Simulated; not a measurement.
Geometry optimisation: input, command and trajectory.

```yaml
crystal:
  lattice:
    - [3.4169895668, 0.0, 0.0]
    - [-1.7084947834, 2.9591997693, 0.0]
    - [0.0, 0.0, 6.3118291813]
  atoms:
    - { symbol: Ta, position: [0.0, 0.0, 0.0104667769] }
    - { symbol: Se, position: [0.6666666667, 0.3333333333, 0.7394816237] }
    - { symbol: S, position: [0.3333333333, 0.6666666667, 0.2500515994] }
basis:
  ecutwfc: 420
kpoints:
  mp_grid: { grid: [12, 12, 8] }
hamiltonian:
  xc: pbesol
scf:
  occupations: { method: gaussian, width: 0.1 }
output:
  forces: true
  stress: true
  eigenvalues: true
  write_density: true
  write_potential: true
  elf: true
  volumetric_format: npy
relax:
  adjacent_minimum: "off"
  f_tol: 0.01
  max_steps: 30
  cell: { stress_tol: 0.1, fix: [volume] }
```

```bash
dft run input.yaml --threads 1 --pin off --max-ram 2560MiB --backend cpu --events-out ev --progress --plain --runs-dir out
```

All numbers below come from an electronic-structure code, DFT PBEsol, scalar-relativistic, plane waves, PAW.

The volume is held at 1.06 times that of the relaxed cell.

Of 5 frames 4 are shown, positions in Å and forces in eV/Å; the SCF threshold varies from step to step. Steps run on the plane waves of an earlier cell, with a Pulay correction in the pressure. The basis is chosen afresh for the last frame, the zero of the energies, and at times for earlier ones too; energy and pressure step there, also at an unchanged geometry. The mark taken_back stands on steps that the optimiser undid.

```xyz
3
Lattice="3.4170 0.0000 0.0000 -1.7085 2.9592 0.0000 0.0000 0.0000 6.3118" Properties=species:S:1:pos:R:3:forces:R:3 pbc="T T T" step=1 free_energy_over_end_meV_per_atom=5.62 pressure_GPa=-3.88
Ta    0.0000    0.0000    0.0661    0.0000    0.0000   -0.0020
Se    1.7085    0.9864    4.6675    0.0000    0.0000    0.4187
S     0.0000    1.9728    1.5783    0.0000    0.0000   -0.4168
3
Lattice="3.3943 0.0000 0.0000 -1.6972 2.9396 0.0000 0.0000 0.0000 6.3963" Properties=species:S:1:pos:R:3:forces:R:3 pbc="T T T" step=2 free_energy_over_end_meV_per_atom=7.09 pressure_GPa=1.74 taken_back
Ta    0.0000    0.0000    0.0551    0.0000    0.0000    0.4008
Se    1.6972    0.9799    4.8116    0.0000    0.0000   -0.7266
S     0.0000    1.9597    1.5296    0.0000    0.0000    0.3258
3
Lattice="3.4003 0.0000 0.0000 -1.7001 2.9447 0.0000 0.0000 0.0000 6.3740" Properties=species:S:1:pos:R:3:forces:R:3 pbc="T T T" step=3 free_energy_over_end_meV_per_atom=0.25 pressure_GPa=-1.46
Ta    0.0000    0.0000    0.0654    0.0000    0.0000    0.0200
Se    1.7001    0.9816    4.7487    0.0000    0.0000    0.0401
S     0.0000    1.9632    1.5599    0.0000    0.0000   -0.0601
3
Lattice="3.3900 0.0000 0.0000 -1.6950 2.9358 0.0000 0.0000 0.0000 6.4127" Properties=species:S:1:pos:R:3:forces:R:3 pbc="T T T" step=5 free_energy_over_end_meV_per_atom=0.00 pressure_GPa=-0.86
Ta    0.0000    0.0000    0.0658    0.0000    0.0000    0.0023
Se    1.6950    0.9786    4.7861    0.0000    0.0000   -0.0015
S     0.0000    1.9572    1.5608    0.0000    0.0000   -0.0008
```

Time: 3.9 min on 1 thread of Intel(R) Xeon(R) Processor @ 2.50GHz (Skylake/Cascade Lake) (shared host), peak memory 0.53 GiB.

Spin–orbit coupling is left out, which can shift energies with elements as heavy as these. The cell holds layers, and where no dispersion correction was added their binding is poorly described. Spin polarisation was left out, and a magnetic state may lie lower.